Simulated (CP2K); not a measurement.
Input of a CP2K 2026.2 run:

Contents of hfc_scf.inp:

```
&GLOBAL
  PROJECT hfc_scf
  RUN_TYPE ENERGY_FORCE
  PRINT_LEVEL LOW
&END GLOBAL
&FORCE_EVAL
  METHOD QS
  STRESS_TENSOR ANALYTICAL
  &DFT
    BASIS_SET_FILE_NAME BASIS_MOLOPT_UZH
    POTENTIAL_FILE_NAME POTENTIAL_UZH
    &MGRID
      CUTOFF 450
      REL_CUTOFF 60
      NGRIDS 5
    &END MGRID
    &QS
      METHOD GPW
      EPS_DEFAULT 1.0E-10
    &END QS
    &KPOINTS
      SCHEME MONKHORST-PACK 10 10 10
      GAMMA_CENTERED T
      SYMMETRY T
      SYMMETRY_BACKEND SPGLIB
    &END KPOINTS
    &SCF
      SCF_GUESS ATOMIC
      EPS_SCF 1.0E-6
      MAX_SCF 100
      ADDED_MOS 13
      CHOLESKY OFF
      EPS_EIGVAL 1.0E-7
      &DIAGONALIZATION ON
        ALGORITHM STANDARD
      &END DIAGONALIZATION
      &MIXING ON
        METHOD BROYDEN_MIXING
        ALPHA 0.4
        BETA 1.5
        NBUFFER 8
      &END MIXING
      &SMEAR ON
        METHOD FERMI_DIRAC
        ELECTRONIC_TEMPERATURE [K] 580.226
      &END SMEAR
    &END SCF
    &XC
      &XC_FUNCTIONAL
        &GGA_X_PBE_SOL
        &END GGA_X_PBE_SOL
        &GGA_C_PBE_SOL
        &END GGA_C_PBE_SOL
      &END XC_FUNCTIONAL
      &VDW_POTENTIAL
        POTENTIAL_TYPE PAIR_POTENTIAL
        &PAIR_POTENTIAL
          TYPE DFTD3(BJ)
          REFERENCE_FUNCTIONAL PBEsol
          PARAMETER_FILE_NAME dftd3.dat
          R_CUTOFF 20
        &END PAIR_POTENTIAL
      &END VDW_POTENTIAL
    &END XC
    &PRINT
      &KPOINTS ON
      &END KPOINTS
      &MULLIKEN ON
      &END MULLIKEN
      &MO ON
        ENERGIES T
        OCCUPATION_NUMBERS T
        &EACH
          QS_SCF 0
        &END EACH
        ADD_LAST NUMERIC
      &END MO
      &E_DENSITY_CUBE ON
        STRIDE 1
      &END E_DENSITY_CUBE
      &V_HARTREE_CUBE ON
        STRIDE 1
      &END V_HARTREE_CUBE
      &ELF_CUBE ON
        STRIDE 1
      &END ELF_CUBE
    &END PRINT
  &END DFT
  &SUBSYS
    &CELL
      A 3.2880465325 0.0000000000 0.0000000000
      B 1.6440232663 2.8475318260 0.0000000000
      C 1.6440232663 0.9491772753 2.6846787517
      PERIODIC XYZ
    &END CELL
    &COORD
      SCALED
      Hf  0.5000000000 0.5000000000 0.5000000000
      C   0.0000000000 0.0000000000 0.0000000000
    &END COORD
    &KIND Hf
      BASIS_SET TZVP-MOLOPT-PBE-GTH-q12
      POTENTIAL GTH-PBE-q12
    &END KIND
    &KIND C
      BASIS_SET TZVP-MOLOPT-PBE-GTH-q4
      POTENTIAL GTH-PBE-q4
    &END KIND
    &PRINT
      &ATOMIC_COORDINATES ON
      &END ATOMIC_COORDINATES
      &CELL ON
      &END CELL
      &SYMMETRY ON
      &END SYMMETRY
    &END PRINT
  &END SUBSYS
  &PRINT
    &FORCES ON
    &END FORCES
    &STRESS_TENSOR ON
    &END STRESS_TENSOR
  &END PRINT
&END FORCE_EVAL
```

Potentials or basis: POTENTIAL_UZH Hf GTH-PBE-q12, C GTH-PBE-q4; TZVP-MOLOPT-PBE-GTH basis.

Launch:

```bash
$ OMP_NUM_THREADS=1 cp2k.psmp -i hfc_scf.inp -o hfc_scf.out
```

Problem. Predict the Mulliken charges.

Solution. Hf +0.19; C -0.19 e.

Problem. Estimate the band gap on the k mesh.

Solution. None (metal or under the smearing width).

Problem. What does it give for the pressure?

Solution. -11.2 GPa.

Caveat: the potentials were made for another functional, which shifts forces and pressure; the basis of atomic orbitals isn't converged, which shifts pressures, moduli and gaps; pairwise dispersion overbinds metals, which lowers pressure and volume. The run has no spin-orbit coupling, so splittings on Hf are missing.

Run time: the PBEsol+D3(BJ) single point behind this (2 atoms in its input) took 96 s of wall time on one thread of Arm Neoverse V1. The host was shared, so the time is rough.
